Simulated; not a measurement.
Input and command of a calculation (plane waves; scalar-relativistic PAW potentials unless the input names others):

```yaml
crystal:
  lattice:
    - [1.5769480064, -6.8386155967, 0.0]
    - [1.5769480064, 6.8386155967, 0.0]
    - [0.0, 0.0, 3.0651847632]
  atoms:
    - { symbol: Al, position: [0.7012484862, 0.2987515138, 0.75] }
    - { symbol: Al, position: [0.2987515138, 0.7012484862, 0.25] }
    - { symbol: B, position: [0.5348379853, 0.4651620147, 0.75] }
    - { symbol: B, position: [0.4651620147, 0.5348379853, 0.25] }
    - { symbol: W, position: [0.0913258887, 0.9086741113, 0.25] }
    - { symbol: W, position: [0.9086741113, 0.0913258887, 0.75] }
basis:
  ecutwfc: 420
kpoints:
  mp_grid: { grid: [0, 12, 12] }
hamiltonian:
  xc: pbe
scf:
  occupations: { method: gaussian, width: 0.1 }
  max_iter: 60
output:
  forces: true
  eigenvalues: true
  stress: true
```

```bash
dft run input.yaml --threads 1 --pin off --max-ram 2560MiB --backend cpu --events-out ev --progress --plain --runs-dir out
```

What will the program do with this input?

The program refuses it, because of a mesh with a zero (kpoints.mp_grid.grid: [12, 12, 12] → [0, 12, 12]). With the sound run's settings it is accepted.

Abridged log:
```
Error: invalid value for `kpoints.mp_grid.grid`: each dimension must be in 1..=255
```